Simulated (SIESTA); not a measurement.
Here is a SIESTA 5.4.2 calculation.

File WO3.fdf:

```
SystemName                      WO3
SystemLabel                     WO3
NumberOfSpecies                 2
NumberOfAtoms                   12
%block ChemicalSpeciesLabel
  1  74 W
  2   8 O
%endblock ChemicalSpeciesLabel
%include structure.fdf

%block kgrid.MonkhorstPack
    3   0   0  0.0
    0   3   0  0.0
    0   0   5  0.0
%endblock kgrid.MonkhorstPack
XC.Functional                   GGA
XC.Authors                      PBEsol
PAO.BasisSize                   DZP
PAO.EnergyShift                 0.003 Ry
Mesh.Cutoff                     800 Ry
OccupationFunction              FD
ElectronicTemperature           0.05 eV
MaxSCFIterations                120
SCF.MustConverge                false
SCF.Mixer.Method                Pulay
SCF.Mixer.Weight                0.25
SCF.Mixer.History               8
SCF.DM.Tolerance                5.0e-05
SCF.H.Tolerance                 1.0e-03 eV
WriteForces                     true
Charge.Mulliken                 end
%block PAO.Basis
  W 5
  n=5 0 2
    3.045 0.000
  n=6 0 2
    7.595 0.000
  n=5 1 2
    3.655 0.000
  n=6 1 1
    7.595
  n=5 2 2
    6.615 0.000
%endblock PAO.Basis
```

structure.fdf

```
LatticeConstant                 1.0 Ang
%block LatticeVectors
     7.2980000000     0.0000000000     0.0000000000
    -3.6490000000     6.3202533968     0.0000000000
     0.0000000000     0.0000000000     3.8990000000
%endblock LatticeVectors
AtomicCoordinatesFormat         Fractional
%block AtomicCoordinatesAndAtomicSpecies
     0.0000000000     0.5000000000     0.0000000000  1  W
     0.5000000000     0.5000000000     0.0000000000  1  W
     0.5000000000     0.0000000000     0.0000000000  1  W
     0.4240000000     0.2120000000     0.0000000000  2  O
     0.2120000000     0.7880000000     0.0000000000  2  O
     0.7880000000     0.5760000000     0.0000000000  2  O
     0.5760000000     0.7880000000     0.0000000000  2  O
     0.7880000000     0.2120000000     0.0000000000  2  O
     0.2120000000     0.4240000000     0.0000000000  2  O
     0.0000000000     0.5000000000     0.5000000000  2  O
     0.5000000000     0.5000000000     0.5000000000  2  O
     0.5000000000     0.0000000000     0.5000000000  2  O
%endblock AtomicCoordinatesAndAtomicSpecies
```

Potentials or basis: PseudoDojo 0.4 standard (PBEsol files), DZP (energy shift 0.003 Ry; two zetas on semicore shells).

Run with:

```bash
$ siesta WO3.fdf > WO3.out 2>&1
```

Question: What does it give for the largest force?

Answer: 0.301 eV/Å.

Question: Predict the pressure.

Answer: 6.0 GPa.

Question: Predict the band gap on the k mesh.

Answer: 0.38 eV, indirect (least direct gap 1.02 eV).

Forces on the atoms (eV/Å):
```
W    0.000  0.000  0.000
W    0.000  0.000  0.000
W    0.000  0.000  0.000
O   -0.261 -0.150  0.000
O   -0.261  0.150  0.000
O    0.000  0.301  0.000
O    0.261  0.150  0.000
O    0.261 -0.150  0.000
O    0.000 -0.301  0.000
O    0.000  0.000  0.000
O    0.000  0.000  0.000
O    0.000  0.000  0.000
```

Caveat: short orbitals over semicore shells can move pressures by several GPa; spin-orbit coupling is left out, which moves the levels of the heavy elements; an odd mesh through Γ misses points on the zone boundary, where band edges often lie; the basis of atomic orbitals isn't converged, which shifts pressures, moduli and gaps.

Cost: the PBEsol single point behind this (12 atoms in its input) took 76 s of wall time on one thread of Intel Xeon 6975P-C (Granite Rapids). The host was shared with other jobs, which can slow a run.
